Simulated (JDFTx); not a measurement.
MgSe, 2 atoms in the cell. It takes space group F-43m (No. 216, cubic). Conventional cell: a = 5.938 Å, b = 5.938 Å, c = 5.938 Å, α = 90.00°, β = 90.00°, γ = 90.00°. Se (site symmetry -43m) is surrounded by 4 Mg at 2.57 Å. Mg (site symmetry -43m) has 4 Se at 2.57 Å as nearest neighbours. The cell comes from a database or a generator and needn't be the stable form of this composition.

| Quantity | Value |
| --- | --- |
| Program | JDFTx 1.7.0 (patched build) |
| Task | single point |
| Functional | PBEsol |
| Potentials or basis | PseudoDojo-SR-PBEsol-0.4.1-standard with smoothed tails |
| Cutoff | 1170 eV |
| Density cutoff | 9361 eV |
| k mesh | 8 × 8 × 8 |
| Occupations | fermi-dirac, width 0.05 eV |
| Spin | no spin polarisation |
| Local potential set to -Z/r beyond | 6 bohr |
| Bands | 19 |
| Density cutoff over wavefunction cutoff | 8 |
| Max SCF steps | 100 |
| SCF threshold on the energy | 1e-09 Ha |
| Solver of the electrons | scf |
| Further solve for the empty bands | yes |

Potentials or basis: PseudoDojo-SR-PBEsol-0.4.1-standard with smoothed tails.

Launch:

```sh
$ jdftx -c 1 -i MgSe.in -o MgSe.out
```

Hardware: 1 thread of Arm Neoverse V1, on a shared host.

**Question.** How long does it take, and how much memory?

**Answer.** Wall time 2.2 min on 1 thread of Arm Neoverse V1, with other jobs on the host, peak memory 0.19 GiB. Counts: scf iterations 11, bands 19, k points 29, plane waves 4757.
